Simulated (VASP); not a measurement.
# CsBr, phonons at the zone centre: which settings are enough?

CsBr, Pm-3m (no. 221), 2 atoms in the cell. PBEsol, zone-centre phonons; PAW potentials Cs_sv, Br (PBE set). VASP 6.6.1.

Wanted: optical modes within 2 cm⁻¹.

Geometry: relaxed with this functional.

POSCAR:
```
CsBr
1.0
    4.2457001164      0.0000000000      0.0000000000
    0.0000000000      4.2457001164      0.0000000000
    0.0000000000      0.0000000000      4.2457001164
Cs Br
1 1
Direct
    0.0000000000      0.0000000000      0.0000000000
    0.5000000000      0.5000000000      0.5000000000
```

The series start from Plane-wave cutoff (eV): 290; k mesh: 6x6x6; SCF threshold (eV): 1e-7; Precision mode: Accurate; Method: finite differences with symmetry (IBRION 6, NFREE 2, POTIM 0.015); Projectors in real space: False; Electronic algorithm: Normal; Extra support grid: no. Each series keeps the choices made before it, and each single choice may use up half of a tolerance.

## Plane-wave cutoff (eV)

| Plane-wave cutoff (eV) | Optical modes, largest deviation (cm⁻¹) | SCF iterations | Time (s) |
|---|---|---|---|
| 180 | 1.7 | 40 | 19 |
| 220 | 0.0 | 40 | 30 |
| 250 | 0.4 | 40 | 28 |
| 290 | 0.2 | 41 | 57 |
| 330 | 0.1 | 42 | 58 |
| 400 (reference) | 0.0 | 42 | 59 |

Chosen: 220, the loosest value from which every tighter one stays within half of the tolerance.

## k mesh

| k mesh | Optical modes, largest deviation (cm⁻¹) | SCF iterations | Time (s) |
|---|---|---|---|
| 2x2x2 | 21.3 | 40 | 20 |
| 4x4x4 | 0.2 | 40 | 21 |
| 6x6x6 | 0.0 | 40 | 30 |
| 8x8x8 (reference) | 0.0 | 40 | 55 |

Chosen: 4x4x4.

## SCF threshold (eV)

| SCF threshold (eV) | Optical modes, largest deviation (cm⁻¹) | SCF iterations | Time (s) |
|---|---|---|---|
| 0.0001 | 5.2 | 22 | 10 |
| 1e-5 | 0.4 | 29 | 20 |
| 1e-6 | 0.4 | 34 | 21 |
| 1e-7 | 0.1 | 40 | 21 |
| 1e-8 (reference) | 0.0 | 48 | 23 |

Chosen: 1e-5.

## Precision mode

| Precision mode | Optical modes, largest deviation (cm⁻¹) | SCF iterations | Time (s) |
|---|---|---|---|
| Accurate | 0.0 | 29 | 20 |
| Normal | 1.6 | 29 | 10 |
| Single | 2.0 | 29 | 16 |

Chosen: Accurate; no other choice that stays within half of the tolerance saves 30 % of the time.

## Method

| Method | Optical modes, largest deviation (cm⁻¹) | SCF iterations | Time (s) |
|---|---|---|---|
| finite differences with symmetry (IBRION 6, NFREE 2, POTIM 0.015) | 0.0 | 29 | 20 |
| one displacement (NFREE 1) | 0.2 | 19 | 9.1 |
| four displacements (NFREE 4) | 0.6 | 48 | 23 |
| POTIM 0.005 | 4.8 | 23 | 20 |
| POTIM 0.04 | 0.1 | 32 | 21 |
| perturbation theory (IBRION 8) | 0.9 | 23 | 25 |
| no symmetry (IBRION 5) | 0.0 | 67 | 50 |

Chosen: one displacement (NFREE 1), the fastest of those that stay within half of the tolerance.

## Projectors in real space

| Projectors in real space | Optical modes, largest deviation (cm⁻¹) | SCF iterations | Time (s) |
|---|---|---|---|
| False | 0.0 | 19 | 9.1 |
| Auto | 0.4 | 19 | 16 |

Chosen: False.

## Electronic algorithm

| Electronic algorithm | Optical modes, largest deviation (cm⁻¹) | SCF iterations | Time (s) |
|---|---|---|---|
| Normal | 0.0 | 19 | 9.1 |
| Fast | 3.7 | 22 | 12 |
| All | 0.6 | 28 | 15 |

Chosen: Normal.

All of these runs have EDIFF = 1e-5, as chosen above.

## Extra support grid

| Extra support grid | Optical modes, largest deviation (cm⁻¹) | SCF iterations | Time (s) |
|---|---|---|---|
| no | 0.0 | 19 | 9.1 |
| yes | 0.2 | 19 | 16 |

Chosen: no.

## All choices together

| Input | Optical modes, largest deviation (cm⁻¹) | Time (s) |
|---|---|---|
| program defaults, k mesh 4x4x4 (naive) | 1.9 | 8.0 |
| chosen settings | 0.5 | 9.1 |
| reference settings throughout | 0.0 | 95 |

The tolerance is met.

Values of the reference run: Optical modes: 69.26, 69.26, 69.26 cm⁻¹.

## The input

INCAR:
```
PREC = Accurate
ENCUT = 220
EDIFF = 1E-5
ISMEAR = 0
SIGMA = 0.02
LREAL = F
LASPH = T
ALGO = Normal
NELM = 120
LWAVE = F
LCHARG = F
GGA = PS
IBRION = 6
NFREE = 1
POTIM = 0.015
NSW = 1
ISIF = 2
KPAR = 2
ADDGRID = F
```

KPOINTS:
```
Automatic mesh
0
Gamma
  4 4 4
  0 0 0
```

Commands:
```
cat potpaw_PBE.64/Cs_sv/POTCAR potpaw_PBE.64/Br/POTCAR > POTCAR
mpirun -np 2 vasp_std > vasp.out
```

The naive input happens to agree within the tolerance here, in 8.0 s.

Limits: the long-range field of polar modes isn't in these frequencies, so the longitudinal modes come out as transverse ones; differences of forces, stresses or dipoles magnify SCF noise, so a threshold of 1e-7 eV is safer than a looser one that happens to pass; the cell was relaxed beforehand at a higher cutoff and on a dense mesh; whether these settings would do for relaxing it wasn't tried.

The chosen input took VASP 6.6.1 9.1 s on 2 cores (AMD EPYC 7R43 (Zen 3)), a shared host.

## An input that fails: a tiny displacement with a loose SCF threshold

It runs to its end, but against the unchanged starting input it is off by 115.7 cm⁻¹ in the optical modes.

Changes against the starting input:
```
- EDIFF = 1e-07
- POTIM = 0.015
+ EDIFF = 0.01
+ POTIM = 0.002
```
